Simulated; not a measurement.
Crystal: Ti2Co.

```xyz
6
Lattice="0.0000 3.3650 3.3650 3.3650 0.0000 3.3650 3.3650 3.3650 0.0000" Properties=species:S:1:pos:R:3 pbc="T T T"
Co    5.0475    5.0475    5.0475
Co    3.3650    3.3650    3.3650
Ti    2.5238    0.8413    2.5238
Ti    2.5238    2.5238    0.8413
Ti    0.8413    2.5238    2.5238
Ti    0.8413    0.8413    0.8413
```

Base run:

- Program: an electronic-structure code
- Functional: PBEsol
- Potentials or basis: built-in PAW
- Cutoff: 420 eV (not typed: the program's choice for these potentials)
- k mesh: 6 × 6 × 6
- Occupations: fermi-dirac, width 0.05 eV
- Spin: collinear spin, ferromagnetic start
- Starting moments: [3.0, 3.0, 1.5, 1.5, 1.5, 1.5] μB
- Fixed moment: 12 μB

Its results: pressure 39.2 GPa; site moments Co +2.21; Ti +1.30 μB.

Problem. The run is repeated on the same cell with these changes: fixed moment from 12 μB to 2 μB; moments at the start from [3.0, 3.0, 1.5, 1.5, 1.5, 1.5] to [0.5, 0.5, 0.25, 0.25, 0.25, 0.25]. What comes out?

Solution. Pressure 16.9 GPa; site moments Co +0.75; Ti +0.12 μB.

Caveats: the total moment is fixed, so each spin has its own Fermi level; the PAW data sets come from PBE, with cores solved anew for the run's functional, which leaves a small shift of forces and pressure; the thresholds are loose for stress; the pressure on the cell as given is tens of GPa (some runs).

Of two timed runs behind this (PBEsol single point; inputs of 6 atoms), the shorter took 6.5 s of wall time and the longer 9.4 s, on 2 threads of Arm Neoverse V1. Launch command: `dft run input.yaml --threads 2 --pin off --max-ram 5632MiB --backend cpu --events-out ev --progress --plain --runs-dir out`. The hosts were shared with other jobs. The program was a development build.
